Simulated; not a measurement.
**AgF: frozen-core PAW against all-electron methods**

```yaml
crystal:
  lattice:
    - [0.00000, 2.46000, 2.46000]
    - [2.46000, 0.00000, 2.46000]
    - [2.46000, 2.46000, 0.00000]
  atoms:
    - { symbol: Ag, position: [0.00000, 0.00000, 0.01437] }
    - { symbol: F, position: [0.50000, 0.50000, 0.50000] }
```

Atom numbers follow the list: Ag1, F2.

The cell is COD entry 1010042, as deposited and not checked against the literature; nothing was relaxed. It is an old determination, and later ones may differ. The listed cell was then made from it by scaling, straining or moving an atom.

Methods: DFT, PBE, PAW with the program's default frozen-core files, scalar-relativistic; DFT, PBE, all-electron PAW with datasets made for the crystal, scalar-relativistic; DFT, PBE, all-electron LAPW, scalar-relativistic.

For PAW: a Γ-centred 11×11×11 k mesh, Fermi–Dirac smearing of 0.02 eV, cutoff 420 eV, no spin polarisation. The crystal-made all-electron datasets (AE datasets) take a cutoff of 300 eV at this cell. LAPW targets a basis error of 1 meV/atom. The runs share mesh, smearing and spin set-up. Plane-wave (PAW) pressures include the program's estimate of the Pulay term.

Stress and pressure are positive in compression.

The change that made this cell: atom 1 (Ag) moved by (0.0354, 0.0354, 0.0000) Å.

```tsv
quantity	PAW	AE datasets	LAPW
pressure (GPa)	4.33	4.29	4.29
stress xx (GPa)	4.36	4.32	4.32
stress zz (GPa)	4.26	4.23	4.23
stress xy (GPa)	-0.05	-0.05	-0.05
force on Ag1, x (eV/Å)	-0.080	-0.080	-0.080
force on F2, y (eV/Å)	0.080	0.080	0.080
```

PAW's pressure differs from the LAPW value by +0.04 GPa.

Cost: 3 timed runs behind this (inputs of 2 atoms) needed 7.7 to 56 s of wall time each, on one thread (processor not recorded). The program was a development build.
